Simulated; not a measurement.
Input and command of a calculation (plane waves; scalar-relativistic PAW potentials unless the input names others):

```yaml
crystal:
  lattice:
    - [0.0, 2.7798141626, 2.7798141626]
    - [2.7798141626, 0.0, 2.7798141626]
    - [2.7798141626, 2.7798141626, 0.0]
  atoms:
    - { symbol: Cd, position: [0.0, 0.0, 0.0] }
    - { symbol: Se, position: [0.5, 0.5, 0.5] }
basis:
  ecutwfc: 420
kpoints:
  mp_grid: { grid: [12, 12, 12] }
hamiltonian:
  xc: pbe
  pseudopotentials: { kind: nc }
scf:
  occupations: { method: gaussian, width: 0.1 }
  max_iter: 100
output:
  forces: true
  eigenvalues: true
  stress: true
magnetization:
  spin_polarized: true
  spin_orbit: true
```

```bash
dft run input.yaml --threads 1 --pin off --max-ram 2560MiB --backend cpu --events-out ev --progress --plain --runs-dir out
```

Question: What is wrong with this input?

Answer: The program refuses it, because of spin-orbit coupling on scalar files and without noncollinear: true (magnetization: not typed → {"spin_polarized": true, "spin_orbit": true}; hamiltonian.pseudopotentials: not typed → {"kind": "nc"}). Without those keys it is accepted.

Abridged log:
```
Error: 2 input errors — fix all and re-run
  1. inconsistent input (magnetization.spin_orbit, magnetization.noncollinear): true requires noncollinear: true — spin–orbit coupling acts on 2-spinor wavefunctions; set both flags
  2. inconsistent input (magnetization.spin_orbit, hamiltonian.pseudopotentials.kind): true requires a fully-relativistic hamiltonian.pseudopotentials.kind (nc_fr or paw_fr), or kind: all_electron without datasets and paw, which then solves Dirac's equation on LAPW. paw_fr resolves this project's PAW files (source: dft) by j as it reads them
```